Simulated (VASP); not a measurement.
# CsH (Fm-3m) in VASP: notebook

Aim: see how the results for CsH move with the level of theory and the settings. Levels: HSE06, PBE. Tasks: single point, relaxation of cell and atoms.

Everything below comes from runs of VASP 6.6.1. Logs are shortened: lines on timing, memory, paths and dates and some standing lists are left out, and cuts for length are marked.

## Step 1: The structure

The structure is cubic, space group Fm-3m (No. 225). The conventional cell has a = 6.376 Å, b = 6.376 Å, c = 6.376 Å, α = 90.00°, β = 90.00°, γ = 90.00°. Cs (site symmetry m-3m) is surrounded by 6 H at 3.19 Å. H (site symmetry m-3m) is surrounded by 6 Cs at 3.19 Å.

## Step 2: Single point, HSE06, spin-orbit coupling, no magnetisation

Contents of POSCAR:

```
CsH
1.0
    0.0000000000      3.1880000000      3.1880000000
    3.1880000000      0.0000000000      3.1880000000
    3.1880000000      3.1880000000      0.0000000000
Cs H
1 1
Direct
    0.0000000000      0.0000000000      0.0000000000
    0.5000000000      0.5000000000      0.5000000000
```

Contents of INCAR.step1:

```
PREC = Accurate ; ENCUT = 520
EDIFF = 1E-5 ; ISMEAR = 0
SIGMA = 0.02 ; LREAL = F
LASPH = T ; NELM = 100
ALGO = Normal ; ISIF = 2
LWAVE = T ; MAGMOM = 0 0 0 0 0 0
LORBIT = 11 ; LSORBIT = T
GGA_COMPAT = F ; NBANDS = 22
GGA = PE ; KPAR = 4
```

Contents of INCAR.step2:

```
PREC = Accurate ; ENCUT = 520
EDIFF = 1E-6 ; ISMEAR = 0
SIGMA = 0.02 ; LREAL = F
LASPH = T ; NELM = 100
ALGO = Normal ; ISIF = 2
LWAVE = F ; LCHARG = T
MAGMOM = 0 0 0 0 0 0 ; LORBIT = 11
LSORBIT = T ; GGA_COMPAT = F
GGA = PE ; LHFCALC = T
HFSCREEN = 0.2 ; PRECFOCK = Fast
LVHAR = T ; NBANDS = 22
ISTART = 1 ; KPAR = 4
```

Contents of KPOINTS:

```
Automatic mesh
0
Gamma
  6 6 6
```

Potentials or basis: VASP PAW PBE potentials, release 64 (Cs_sv, H).

Launch:

```
$ cat potpaw_PBE.64/Cs_sv/POTCAR potpaw_PBE.64/H/POTCAR > POTCAR
$ cp INCAR.step1 INCAR
$ mpirun -np 4 vasp_ncl > vasp.out
$ cp INCAR.step2 INCAR
$ mpirun -np 4 vasp_ncl > vasp.out
```

OUTCAR:

```text
PREC = Accurate
   ENCUT = 520
   EDIFF = 1E-6
   ISMEAR = 0
   LREAL = F
   LASPH = T
   NELM = 100
   ISIF = 2
   LORBIT = 11
   LSORBIT = T
   GGA = PE
   LHFCALC = T
   HFSCREEN = 0.2
   PRECFOCK = Fast
   ISTART = 1

 ion  position               nearest neighbor table
   1  0.000  0.000  0.000-
   2  0.500  0.500  0.500-

  LATTYP: Found a face centered cubic cell.
 ALAT       =     6.3760000000

  Lattice vectors:

 A1 = (   0.0000000000,   3.1880000000,   3.1880000000)
 A2 = (   3.1880000000,   0.0000000000,   3.1880000000)
 A3 = (   3.1880000000,   3.1880000000,   0.0000000000)

Analysis of symmetry for initial positions (statically):
=====================================================================
 Subroutine PRICEL returns:
 Original cell was already a primitive cell.

 Routine SETGRP: Setting up the symmetry group for a
 face centered cubic supercell.

 Subroutine GETGRP returns: Found 48 space group operations
 (whereof 48 operations were pure point group operations)
 out of a pool of 48 trial point group operations.

The static configuration has the point symmetry O_h .

Analysis of symmetry for dynamics (positions and initial velocities):
=====================================================================
 Subroutine PRICEL returns:
 Original cell was already a primitive cell.

 Routine SETGRP: Setting up the symmetry group for a
 face centered cubic supercell.

 Subroutine GETGRP returns: Found 48 space group operations
 (whereof 48 operations were pure point group operations)
 out of a pool of 48 trial point group operations.

The dynamic configuration has the point symmetry O_h .

Analysis of structural, dynamic, and magnetic symmetry:
=====================================================================
 Subroutine PRICEL returns:
 Original cell was already a primitive cell.

 Routine SETGRP: Setting up the symmetry group for a
 face centered cubic supercell.

 Subroutine GETGRP returns: Found 48 space group operations
 (whereof 48 operations were pure point group operations)
 out of a pool of 48 trial point group operations.

[... 562 lines left out ...]
  -------------------------------------------------------------------------------------
  Total        0.0501558      0.0501558      0.0501558      0.0000000     -0.0000000      0.0000000
  in kB        1.2400713      1.2400713      1.2400713      0.0000000     -0.0000000      0.0000000
  external PRESSURE =       1.2400713 kB  Pullay stress =       0.0000000 kB

 VOLUME and BASIS-vectors are now :
 -----------------------------------------------------------------------------
  energy-cutoff  :      520.00
  volume of cell :       64.80
      direct lattice vectors                 reciprocal lattice vectors
     0.000000000  3.188000000  3.188000000    -0.156838143  0.156838143  0.156838143
     3.188000000  0.000000000  3.188000000     0.156838143 -0.156838143  0.156838143
     3.188000000  3.188000000  0.000000000     0.156838143  0.156838143 -0.156838143

 POSITION                                       TOTAL-FORCE (eV/Angst)
 -----------------------------------------------------------------------------------
      0.00000      0.00000      0.00000         0.000000      0.000000     -0.000000
      3.18800      3.18800      3.18800         0.000000     -0.000000      0.000000
 -----------------------------------------------------------------------------------
    total drift:                               -0.000001     -0.000002     -0.000002

  FREE ENERGIE OF THE ION-ELECTRON SYSTEM (eV)
  ---------------------------------------------------
  free  energy   TOTEN  =        -5.3695460680 eV

  energy  without entropy=       -5.3695460680  energy(sigma->0) =       -5.36954607

 Spin-Orbit-Coupling matrix elements

 Ion:    1  E_soc:     -0.3157177
 l=   1
     0.0000000    -0.0526154    -0.0526154
    -0.0526154     0.0000000    -0.0526154
    -0.0526154    -0.0526154     0.0000000
 l=   2
     0.0000000    -0.0000002     0.0000000    -0.0000002    -0.0000040
    -0.0000002     0.0000000    -0.0000030    -0.0000002    -0.0000010
     0.0000000    -0.0000030     0.0000000    -0.0000030     0.0000000
    -0.0000002    -0.0000002    -0.0000030     0.0000000    -0.0000010
    -0.0000040    -0.0000010     0.0000000    -0.0000010     0.0000000
 l=   3
     0.0000000     0.0000000     0.0000000     0.0000000     0.0000000     0.0000000     0.0000000
     0.0000000     0.0000000     0.0000000     0.0000000     0.0000000     0.0000000     0.0000000
     0.0000000     0.0000000     0.0000000     0.0000000     0.0000000     0.0000000     0.0000000
     0.0000000     0.0000000     0.0000000     0.0000000     0.0000000     0.0000000     0.0000000
     0.0000000     0.0000000     0.0000000     0.0000000     0.0000000     0.0000000     0.0000000
     0.0000000     0.0000000     0.0000000     0.0000000     0.0000000     0.0000000     0.0000000
     0.0000000     0.0000000     0.0000000     0.0000000     0.0000000     0.0000000     0.0000000

 Ion:    2  E_soc:     -0.0000000
 l=   1
     0.0000000    -0.0000000    -0.0000000
    -0.0000000     0.0000000    -0.0000000
    -0.0000000    -0.0000000     0.0000000
 l=   2
     0.0000000     0.0000000     0.0000000     0.0000000     0.0000000
     0.0000000     0.0000000     0.0000000     0.0000000     0.0000000
     0.0000000     0.0000000     0.0000000     0.0000000     0.0000000
     0.0000000     0.0000000     0.0000000     0.0000000     0.0000000
     0.0000000     0.0000000     0.0000000     0.0000000     0.0000000
 l=   3
     0.0000000     0.0000000     0.0000000     0.0000000     0.0000000     0.0000000     0.0000000
     0.0000000     0.0000000     0.0000000     0.0000000     0.0000000     0.0000000     0.0000000
     0.0000000     0.0000000     0.0000000     0.0000000     0.0000000     0.0000000     0.0000000
     0.0000000     0.0000000     0.0000000     0.0000000     0.0000000     0.0000000     0.0000000
     0.0000000     0.0000000     0.0000000     0.0000000     0.0000000     0.0000000     0.0000000
     0.0000000     0.0000000     0.0000000     0.0000000     0.0000000     0.0000000     0.0000000
     0.0000000     0.0000000     0.0000000     0.0000000     0.0000000     0.0000000     0.0000000

 total charge

# of ion       s       p       d       tot
------------------------------------------
    1        2.144   4.731   0.030   6.905
    2        0.488   0.000   0.000   0.489
--------------------------------------------------
tot          2.633   4.731   0.030   7.393

 magnetization (x)

# of ion       s       p       d       tot
------------------------------------------
    1        0.000  -0.000   0.000   0.000
    2        0.000  -0.000   0.000  -0.000
--------------------------------------------------
tot          0.000  -0.000   0.000   0.000

 magnetization (y)

# of ion       s       p       d       tot
------------------------------------------
    1        0.000   0.000   0.000   0.000
    2        0.000  -0.000   0.000  -0.000
--------------------------------------------------
tot          0.000  -0.000   0.000   0.000

 magnetization (z)

# of ion       s       p       d       tot
------------------------------------------
    1        0.000   0.000  -0.000   0.000
    2        0.000  -0.000   0.000  -0.000
--------------------------------------------------
tot          0.000  -0.000  -0.000   0.000
```

OUTCAR.step1:

```text
PREC = Accurate
   ENCUT = 520
   EDIFF = 1E-5
   ISMEAR = 0
   LREAL = F
   LASPH = T
   NELM = 100
   ISIF = 2
   LORBIT = 11
   LSORBIT = T
[... 698 lines left out ...]
tot         -0.000  -0.000   0.000  -0.000

 magnetization (y)

# of ion       s       p       d       tot
------------------------------------------
    1        0.000  -0.000  -0.000  -0.000
    2       -0.000   0.000   0.000  -0.000
--------------------------------------------------
tot         -0.000  -0.000  -0.000  -0.000

 magnetization (z)

# of ion       s       p       d       tot
------------------------------------------
    1        0.000   0.000   0.000   0.000
    2       -0.000   0.000   0.000  -0.000
--------------------------------------------------
tot          0.000   0.000   0.000   0.000
```

OSZICAR.step1:

```text
N       E                     dE             d eps       ncg     rms          rms(c)
DAV:   1     0.534732513351E+02    0.53473E+02   -0.38080E+03   704   0.740E+02
DAV:   2    -0.158209571958E+00   -0.53631E+02   -0.50958E+02   908   0.130E+02
DAV:   3    -0.549708737040E+01   -0.53389E+01   -0.53214E+01   902   0.454E+01
DAV:   4    -0.555470249084E+01   -0.57615E-01   -0.57606E-01   800   0.534E+00
DAV:   5    -0.555501091357E+01   -0.30842E-03   -0.30841E-03   856   0.404E-01    0.380E+00
DAV:   6    -0.483151375080E+01    0.72350E+00   -0.53799E-01   784   0.321E+00    0.162E+00
DAV:   7    -0.468847737589E+01    0.14304E+00   -0.72072E-01   784   0.321E+00    0.798E-01
DAV:   8    -0.470367323381E+01   -0.15196E-01   -0.70251E-02   740   0.992E-01    0.504E-01
DAV:   9    -0.471534996457E+01   -0.11677E-01   -0.12687E-02   740   0.650E-01    0.316E-01
DAV:  10    -0.471214813400E+01    0.32018E-02   -0.35956E-03   824   0.278E-01    0.857E-02
DAV:  11    -0.471216803227E+01   -0.19898E-04   -0.11127E-03   782   0.130E-01    0.122E-02
DAV:  12    -0.471225722796E+01   -0.89196E-04   -0.15419E-04   758   0.690E-02    0.721E-03
DAV:  13    -0.471225663484E+01    0.59312E-06   -0.20184E-06   694   0.771E-03
   1 F= -.47122566E+01 E0= -.47122566E+01  d E =-.443734E-19  mag=     0.0000    -0.0000    -0.0000
```

Wall time 8.5 min (4 MPI ranks of Intel Xeon 6975P-C (Granite Rapids), shared host); peak memory 0.5 GiB.

Results:

- Free energy: -5.3695 eV
- Pressure: 0.1 GPa
- Valence electrons inside the program's atomic spheres: Cs 6.91; H 0.49

Caveat: the PAW data sets were made with another functional, which shifts forces and pressure a little.

## Step 3: Single point, PBE

Contents of INCAR:

```
PREC = Accurate
ENCUT = 500
EDIFF = 1E-6
ISMEAR = 0
SIGMA = 0.02
LREAL = F
LASPH = T
NELM = 60
ALGO = Normal
ISIF = 2
LWAVE = F
LCHARG = F
GGA = PE
NBANDS = 12
```

Contents of KPOINTS:

```
Automatic mesh
0
Gamma
  4 4 4
```

POSCAR is that of step 2.

Potentials or basis: VASP PAW PBE potentials, release 64 (Cs_sv_GW, H_GW).

Launch:

```
$ cat potpaw_PBE.64/Cs_sv_GW/POTCAR potpaw_PBE.64/H_GW/POTCAR > POTCAR
$ mpirun -np 1 vasp_std > vasp.out
```

It took 7.3 s on 1 thread of AMD EPYC 9R45 (Zen 5), shared host; peak memory 0.18 GiB.

Results (log left out):

| Quantity | Value |
| --- | --- |
| Free energy | -6.2274 eV |
| Pressure | 0.1 GPa |
| Band gap on the k mesh | 2.33 eV, direct |

Levels at points of the mesh, in eV from the valence-band top:
```tsv
k point	band 3	band 4	band 5	band 6	band 7	band 8
(0.00, 0.00, 0.00)	-7.88	-7.88	-1.69	5.24	5.24	5.24
(0.50, 0.00, 0.00)	-7.97	-7.97	0.00	2.33	4.80	4.80
(0.50, 0.50, 0.00)	-8.15	-8.15	-1.14	3.21	5.69	8.00
```

Caveat: the k mesh is coarse (spacing up to 0.43 Å⁻¹), so the values aren't converged; spin-orbit coupling is left out, which moves the levels of the heavy elements.

## Step 4: Relaxation of cell and atoms, HSE06

POSCAR is that of step 3.

Contents of INCAR.step1:

```
SYSTEM = CsH
PREC     = Accurate       ! precision mode
ENCUT    = 600            ! plane-wave cutoff, eV
EDIFF    = 1E-5           ! SCF threshold, eV
ISMEAR   = 0              ! smearing method
SIGMA    = 0.02           ! smearing width, eV
LREAL    = .FALSE.        ! projectors in reciprocal space
LASPH    = .TRUE.         ! aspherical terms in the spheres
NELM     = 80             ! most SCF steps
ALGO     = Normal         ! electronic algorithm
LWAVE    = .TRUE.         ! write WAVECAR
LCHARG   = .FALSE.        ! write CHGCAR
GGA      = PE             ! functional
KPAR     = 4
```

Contents of INCAR.step2:

```
SYSTEM = CsH
PREC     = Accurate       ! precision mode
ENCUT    = 600            ! plane-wave cutoff, eV
EDIFF    = 1E-6           ! SCF threshold, eV
ISMEAR   = 0              ! smearing method
SIGMA    = 0.02           ! smearing width, eV
LREAL    = .FALSE.        ! projectors in reciprocal space
LASPH    = .TRUE.         ! aspherical terms in the spheres
NELM     = 80             ! most SCF steps
ALGO     = Normal         ! electronic algorithm
ISIF     = 3              ! what is computed and relaxed
LWAVE    = .FALSE.        ! write WAVECAR
LCHARG   = .FALSE.        ! write CHGCAR
GGA      = PE             ! functional
LHFCALC  = .TRUE.         ! exact exchange
HFSCREEN = 0.2            ! screening, 1/A
PRECFOCK = Fast         
IBRION   = 2              ! ionic algorithm
NSW      = 60             ! ionic steps
EDIFFG   = -0.01          ! ionic threshold
ISTART   = 1            
KPAR     = 4
```

Contents of KPOINTS:

```
Automatic mesh
0
G
  6 6 6
  0 0 0
```

Potentials or basis: VASP PAW PBE potentials, release 64 (Cs_sv, H).

Launch:

```
$ cat potpaw_PBE.64/Cs_sv/POTCAR potpaw_PBE.64/H/POTCAR > POTCAR
$ cp INCAR.step1 INCAR
$ mpirun -np 4 vasp_std > vasp.out
$ cp INCAR.step2 INCAR
$ mpirun -np 4 vasp_std > vasp.out
```

Wall time 3.6 min (4 MPI ranks of Intel Xeon 6975P-C (Granite Rapids), shared host); peak memory 0.33 GiB.

It converged, with:

```
Free energy                            : -5.2132 eV
Relaxed volume                         : 33.00 Å³/atom
Relaxed cell                           : a = 4.536 Å, b = 4.536 Å, c = 4.536 Å, α = 60.00°, β = 60.00°, γ = 60.00°
Space group after relaxing (to 0.05 Å) : Fm-3m (No. 225)
Energy gained by relaxing              : 0.2 meV/atom
Ionic steps                            : 3
Pressure after relaxing                : 0.0 GPa
Band gap on the k mesh                 : 3.29 eV, direct
```

The path:
```
step  energy change (eV)  largest force (eV/Å)  pressure (GPa)  volume (Å³)
   1              0.0000                0.0000            0.16        64.80
   2             -0.0002                0.0000            0.13        65.10
   3             -0.0005                0.0000           -0.01        65.99
```

Final structure:
```
Cs H
1.0
     0.00000    3.20739    3.20739
     3.20739    0.00000    3.20739
     3.20739    3.20739    0.00000
Cs H
1 1
Direct
  0.00000 0.00000 0.00000
  0.50000 0.50000 0.50000
```

Levels at points of the mesh, in eV from the valence-band top:
| k point | band 2 | band 3 | band 4 | band 5 | band 6 | band 7 | band 8 | band 9 |
| --- | --- | --- | --- | --- | --- | --- | --- | --- |
| (0.00, 0.00, 0.00) | -8.35 | -8.35 | -8.35 | -1.74 | 6.37 | 6.37 | 6.37 | 6.94 |
| (0.50, 0.00, 0.00) | -9.20 | -8.44 | -8.44 | 0.00 | 3.29 | 5.89 | 5.89 | 8.42 |
| (0.50, 0.50, 0.00) | -9.04 | -8.62 | -8.62 | -1.17 | 4.25 | 6.63 | 9.22 | 9.45 |

Caveat: the PAW data sets were made with another functional, which shifts forces and pressure a little; spin-orbit coupling is left out, which moves the levels of the heavy elements.

## Step 5: The reference run

An earlier run on the cell as given: functional PBEsol; potentials or basis VASP PAW PBE potentials, release 64 (Cs_sv, H); cutoff 520 eV; k mesh 7 × 7 × 7; occupations fermi-dirac, width 0.05 eV; no spin polarisation.

* Pressure: -0.5 GPa
* Band gap on the k mesh: 2.39 eV, direct

## Step 6: Overview

```csv
task,level,potentials or basis,spin,cell,k mesh,cutoff (eV),smearing,ladder,grid for exact exchange (PRECFOCK),screening parameter,mesh quality,gap on the mesh (eV),pressure (GPa)
single point,HSE06,"VASP PAW PBE potentials, release 64 (Cs_sv, H)","SOC, no magnetisation",as given,6 × 6 × 6,520,gaussian 0.02 eV,gaps,Fast,0.2 1/A,not flagged,-,0.1
single point,PBE,"VASP PAW PBE potentials, release 64 (Cs_sv_GW, H_GW)",off,as given,4 × 4 × 4,500,gaussian 0.02 eV,-,-,-,coarse,2.33,0.1
relaxation of cell and atoms,HSE06,"VASP PAW PBE potentials, release 64 (Cs_sv, H)",off,relaxed,6 × 6 × 6,600,gaussian 0.02 eV,gaps,Fast,0.2 1/A,not flagged,3.29,0.0
single point,PBEsol,"VASP PAW PBE potentials, release 64 (Cs_sv, H)",off,as given,7 × 7 × 7,520,fermi-dirac 0.05 eV,free,-,-,not flagged,2.39,-0.5
```

Caveats: some runs use coarse meshes; the PAW data sets were made with another functional, which shifts forces and pressure a little (some runs); spin-orbit coupling is left out, which moves the levels of the heavy elements (some runs); an odd mesh through Γ misses points on the zone boundary, where band edges often lie (some runs).

Total energies depend on the potentials used, so only differences within one code and one set of settings carry meaning.
